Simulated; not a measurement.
**AlAs: equation of state with BLYP+D4**

The system is AlAs.

```xyz
2
Lattice="0.0000 2.8304 2.8304 2.8304 0.0000 2.8304 2.8304 2.8304 0.0000" Properties=species:S:1:pos:R:3 pbc="T T T"
As    4.2456    4.2456    4.2456
Al    0.0000    0.0000    0.0000
```

```
Program             : unnamed code
Task                : equation of state
Functional          : BLYP
Dispersion          : D4
Potentials or basis : built-in PAW
Cutoff              : 420 eV
Density cutoff      : 1680 eV
k mesh              : 8 × 8 × 8
Occupations         : fermi-dirac, width 0.05 eV
Spin                : no spin polarisation
```

| Quantity | Value |
| --- | --- |
| Equilibrium volume | 22.66 Å³/atom |
| Bulk modulus | 72 GPa |
| Pressure derivative of the bulk modulus | 4.4 |

Energy against volume, from the lowest point:
```
volume (Å³/atom)  energy (meV/atom)
          21.314              20.26
          21.768               8.61
          22.221               2.04
          22.675               0.00
          23.128               2.07
          23.582               7.80
          24.035              16.84
```

All runs of the series together: 24 s on 2 threads of Intel(R) Xeon(R) Processor @ 2.50GHz (Skylake/Cascade Lake), with other jobs on the host.

Caveat: the potentials were made for another functional, which shifts forces and pressure.
